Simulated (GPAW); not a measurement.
Input of a GPAW 26.7.0 run:

run.py

```python
import spglib
from ase import Atoms
from ase.calculators.mixing import SumCalculator
from ase.eos import EquationOfState
from ase.io import Trajectory, read
from ase.units import GPa
from dftd3.ase import DFTD3
from gpaw import GPAW, PW

atoms = read('TePb.cif')
cell, positions, numbers = spglib.find_primitive(
    (atoms.cell[:], atoms.get_scaled_positions(), atoms.numbers), symprec=1e-4)
atoms = Atoms(numbers, cell=cell, scaled_positions=positions, pbc=True)

traj = Trajectory('eos.traj', 'w')
volumes, energies = [], []
for x in [0.94, 0.96, 0.98, 1.0, 1.02, 1.04, 1.06]:
    a = atoms.copy()
    a.set_cell(atoms.cell * x**(1 / 3), scale_atoms=True)
    calc = GPAW(mode=PW(600),
                xc='MGGA_X_RSCAN+MGGA_C_RSCAN',
                kpts={'size': (6, 6, 6), 'gamma': True},
                occupations={'name': 'fermi-dirac', 'width': 0.05},
                nbands=19,
                convergence={'density': 1e-05, 'energy': 1e-05},
                maxiter=150,
                txt=f'eos-{x:.2f}.txt')
    a.calc = SumCalculator([calc, DFTD3(method='rscan', damping='d3bj')])
    energies.append(a.get_potential_energy())
    volumes.append(a.get_volume())
    p = -a.get_stress()[:3].mean() / GPa
    calc.write(f'eos-{x:.2f}.gpw')
    traj.write(a)
    print(f'{x:.2f} {volumes[-1]:10.4f} A^3 {energies[-1]:14.6f} eV {p:9.3f} GPa', flush=True)

v0, e0, B = EquationOfState(volumes, energies, eos='birchmurnaghan').fit()
print(f'V0 = {v0:.4f} A^3, E0 = {e0:.6f} eV, B0 = {B / GPa:.2f} GPa')
```

Contents of TePb.cif:

```cif
data_TePb
_cell_length_a 6.46200000
_cell_length_b 6.46200000
_cell_length_c 6.46200000
_cell_angle_alpha 90.00000000
_cell_angle_beta 90.00000000
_cell_angle_gamma 90.00000000
_space_group_name_H-M_alt 'Fm-3m'
_space_group_name_Hall '-F 4 2 3'
_space_group_IT_number 225
loop_
_space_group_symop_operation_xyz
'x,y,z'
'-x,-y,-z'
'-y,x,z'
'y,-x,-z'
'-x,-y,z'
'x,y,-z'
'y,-x,z'
'-y,x,-z'
'x,-y,-z'
'-x,y,z'
'-y,-x,-z'
'y,x,z'
'-x,y,-z'
'x,-y,z'
'y,x,-z'
'-y,-x,z'
'z,x,y'
'-z,-x,-y'
'z,-y,x'
'-z,y,-x'
'z,-x,-y'
'-z,x,y'
'z,y,-x'
'-z,-y,x'
'-z,x,-y'
'z,-x,y'
'-z,-y,-x'
'z,y,x'
'-z,-x,y'
'z,x,-y'
'-z,y,x'
'z,-y,-x'
'y,z,x'
'-y,-z,-x'
'x,z,-y'
'-x,-z,y'
'-y,z,-x'
'y,-z,x'
'-x,z,y'
'x,-z,-y'
'-y,-z,x'
'y,z,-x'
'-x,-z,-y'
'x,z,y'
'y,-z,-x'
'-y,z,x'
'x,-z,y'
'-x,z,-y'
'x,y+1/2,z+1/2'
'-x,-y+1/2,-z+1/2'
'-y,x+1/2,z+1/2'
'y,-x+1/2,-z+1/2'
'-x,-y+1/2,z+1/2'
'x,y+1/2,-z+1/2'
'y,-x+1/2,z+1/2'
'-y,x+1/2,-z+1/2'
'x,-y+1/2,-z+1/2'
'-x,y+1/2,z+1/2'
'-y,-x+1/2,-z+1/2'
[... 41 lines left out ...]
'-x+1/2,-y,z+1/2'
'x+1/2,y,-z+1/2'
'y+1/2,-x,z+1/2'
'-y+1/2,x,-z+1/2'
'x+1/2,-y,-z+1/2'
'-x+1/2,y,z+1/2'
'-y+1/2,-x,-z+1/2'
'y+1/2,x,z+1/2'
'-x+1/2,y,-z+1/2'
'x+1/2,-y,z+1/2'
'y+1/2,x,-z+1/2'
'-y+1/2,-x,z+1/2'
'z+1/2,x,y+1/2'
'-z+1/2,-x,-y+1/2'
'z+1/2,-y,x+1/2'
'-z+1/2,y,-x+1/2'
'z+1/2,-x,-y+1/2'
'-z+1/2,x,y+1/2'
'z+1/2,y,-x+1/2'
'-z+1/2,-y,x+1/2'
'-z+1/2,x,-y+1/2'
'z+1/2,-x,y+1/2'
'-z+1/2,-y,-x+1/2'
'z+1/2,y,x+1/2'
'-z+1/2,-x,y+1/2'
'z+1/2,x,-y+1/2'
'-z+1/2,y,x+1/2'
'z+1/2,-y,-x+1/2'
'y+1/2,z,x+1/2'
'-y+1/2,-z,-x+1/2'
'x+1/2,z,-y+1/2'
'-x+1/2,-z,y+1/2'
'-y+1/2,z,-x+1/2'
'y+1/2,-z,x+1/2'
'-x+1/2,z,y+1/2'
'x+1/2,-z,-y+1/2'
'-y+1/2,-z,x+1/2'
'y+1/2,z,-x+1/2'
'-x+1/2,-z,-y+1/2'
'x+1/2,z,y+1/2'
'y+1/2,-z,-x+1/2'
'-y+1/2,z,x+1/2'
'x+1/2,-z,y+1/2'
'-x+1/2,z,-y+1/2'
'x+1/2,y+1/2,z'
'-x+1/2,-y+1/2,-z'
'-y+1/2,x+1/2,z'
'y+1/2,-x+1/2,-z'
'-x+1/2,-y+1/2,z'
'x+1/2,y+1/2,-z'
'y+1/2,-x+1/2,z'
'-y+1/2,x+1/2,-z'
'x+1/2,-y+1/2,-z'
'-x+1/2,y+1/2,z'
'-y+1/2,-x+1/2,-z'
'y+1/2,x+1/2,z'
'-x+1/2,y+1/2,-z'
'x+1/2,-y+1/2,z'
'y+1/2,x+1/2,-z'
'-y+1/2,-x+1/2,z'
'z+1/2,x+1/2,y'
'-z+1/2,-x+1/2,-y'
'z+1/2,-y+1/2,x'
'-z+1/2,y+1/2,-x'
'z+1/2,-x+1/2,-y'
'-z+1/2,x+1/2,y'
'z+1/2,y+1/2,-x'
'-z+1/2,-y+1/2,x'
'-z+1/2,x+1/2,-y'
'z+1/2,-x+1/2,y'
'-z+1/2,-y+1/2,-x'
'z+1/2,y+1/2,x'
'-z+1/2,-x+1/2,y'
'z+1/2,x+1/2,-y'
'-z+1/2,y+1/2,x'
'z+1/2,-y+1/2,-x'
'y+1/2,z+1/2,x'
'-y+1/2,-z+1/2,-x'
'x+1/2,z+1/2,-y'
'-x+1/2,-z+1/2,y'
'-y+1/2,z+1/2,-x'
'y+1/2,-z+1/2,x'
'-x+1/2,z+1/2,y'
'x+1/2,-z+1/2,-y'
'-y+1/2,-z+1/2,x'
'y+1/2,z+1/2,-x'
'-x+1/2,-z+1/2,-y'
'x+1/2,z+1/2,y'
'y+1/2,-z+1/2,-x'
'-y+1/2,z+1/2,x'
'x+1/2,-z+1/2,y'
'-x+1/2,z+1/2,-y'
loop_
_atom_site_label
_atom_site_type_symbol
_atom_site_symmetry_multiplicity
_atom_site_Wyckoff_symbol
_atom_site_fract_x
_atom_site_fract_y
_atom_site_fract_z
_atom_site_occupancy
Pb1 Pb 4 a 0.0000000000 0.0000000000 0.0000000000 1
Te1 Te 4 b 0.5000000000 0.0000000000 0.0000000000 1
```

Potentials or basis: GPAW PAW data sets (gpaw-data 1.2.1), pw.

The run is started by

```sh
$ OMP_NUM_THREADS=1 python run.py
```

**Question.** What does it give for the bulk modulus?

**Answer.** 43 GPa (rough).

**Question.** What does it give for the equilibrium volume?

**Answer.** 34.00 Å³/atom (rough: see the caveat).

Energy against volume, from the lowest point:
```
volume (Å³/atom)  energy (meV/atom)
          31.706              24.11
          32.380              11.37
          33.055               3.52
          33.730               0.00
          34.404               0.36
          35.079               4.12
          35.753              10.68
```

Caveat: the PAW data sets were made with another functional, which shifts forces and pressure a little. The run has no spin-orbit coupling, so splittings on Pb, Te are missing.

Time and hardware: the rSCAN+D3(BJ) equation of state behind this (2 atoms in its input) needed 10 min (wall time) on one thread of Arm Neoverse V1. The host was shared, so the time is rough.
